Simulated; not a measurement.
Crystal: Fe.

```
CELL_PARAMETERS angstrom
2.41537 0.00000 0.00000
1.20126 2.35867 0.00000
0.00726 -0.00016 4.27309
ATOMIC_POSITIONS crystal
Fe 0.13700 0.22948 0.25000
Fe 0.86300 0.77052 0.75000
```

This isn't the form of Fe at room conditions, which is bcc.

```yaml
Program: an electronic-structure code
Task: relaxation of cell and atoms
Functional: PBEsol
Dispersion: D3(BJ)
Potentials_or_basis: built-in PAW
Cutoff: "420 eV (not typed: the program's choice for these potentials)"
k_mesh: 12 × 11 × 6
Occupations: fermi-dirac, width 0.05 eV
Spin: collinear spin, ferromagnetic start
Starting_moments: "[3.0, 3.0] μB"
```

At the start: volume 12.17 Å³/atom.

Q: Where does the relaxation end?

A: It ends after 11 steps and the volume is 10.58 Å³/atom (-13.1 %); space group Im-3m (No. 229, to 0.05 Å); moment 4.12 μB per cell.

The path:
```
step  energy change (eV)  largest force (eV/Å)  volume (Å³)
   1              0.0000                0.0771        24.34
   2             -0.1185                0.0716        22.78
   3             -0.1536                0.2415        21.55
   4             -0.2970                0.6601        20.46
   5             -0.4548                0.5498        20.75
   6             -0.5510                0.0730        21.18
   7             -0.5533                0.0038        21.15
   8             -0.5533                0.0003        21.15
   9             -0.5526                0.0003        21.15
  10             -0.5527                0.0000        21.16
  11             -0.5527                0.0000        21.16
```

Final structure:
```cif
data_structure
_symmetry_space_group_name_H-M 'P 1'
_symmetry_Int_Tables_number 1
_cell_length_a 2.3955
_cell_length_b 2.3987
_cell_length_c 3.9043
_cell_angle_alpha 90.000
_cell_angle_beta 90.000
_cell_angle_gamma 70.605
_cell_volume 21.16
loop_
_atom_site_label
_atom_site_type_symbol
_atom_site_fract_x
_atom_site_fract_y
_atom_site_fract_z
_atom_site_occupancy
Fe1 Fe 0.25000 0.25000 0.25000 1
Fe2 Fe 0.75000 0.75000 0.75000 1
```

Caveat: the plane-wave basis is chosen anew once the cell has moved, so the energies of steps on either side of that aren't comparable; pairwise dispersion overbinds metals, which lowers pressure and volume; the PAW data sets come from PBE, with cores solved anew for the run's functional, which leaves a small shift of forces and pressure.

Cost: the PBEsol+D3(BJ) cell relaxation behind this (2 atoms in its input) took 6.1 min (wall time) on 2 threads of Intel Xeon at 2.5 GHz (Skylake/Cascade Lake), with a peak memory of 0.65 GiB. Launch command: `dft run input.yaml --threads 2 --pin off --max-ram 5632MiB --backend cpu --events-out ev --progress --plain --runs-dir out`. The host was shared, and the program was a development build.
